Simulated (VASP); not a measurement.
# Cutoff ENCUT (eV) for one kind of calculation, how far the need varies

VASP 6.6.1, relaxation of the cell. Wanted: cell lengths a, b, c within 0.2 %; volume within 0.4 %.

How a row was found: one setting at a time is tightened, the rest of the input stays as it is, and the loosest value from which all tighter runs agree with the tightest within half of the tolerance is taken.

| Material | Functional | Cell lengths a, b, c: cutoff ENCUT (eV) | Volume: cutoff ENCUT (eV) |
|---|---|---|---|
| Be (P-1) | SCAN | 250 | 250 |
| Y (P-1) | RPBE | 300 | 350 |
| RbCl (P1) | LDA | 300 | 300 |
| AlFe (P1) | PBE | 300 | 300 |
| GaN (P1) | PBE | 500 | 500 |
| Ge (P-1) | r2SCAN | 500 | 500 |
| Ge (P1) | PBE | 500 | 500 |
| CdO (P1) | PBE | 500 | 500 |

Space groups are those of the cells as run; some cells were distorted on purpose.

Timing: 8 timed runs behind this (inputs of 2 to 4 atoms) took 19 min to 2.4 h of wall time each (median 43 min), on 4 to 8 MPI ranks of various AMD EPYC and Intel Xeon processors. The hosts were shared with other jobs, which can slow a run.
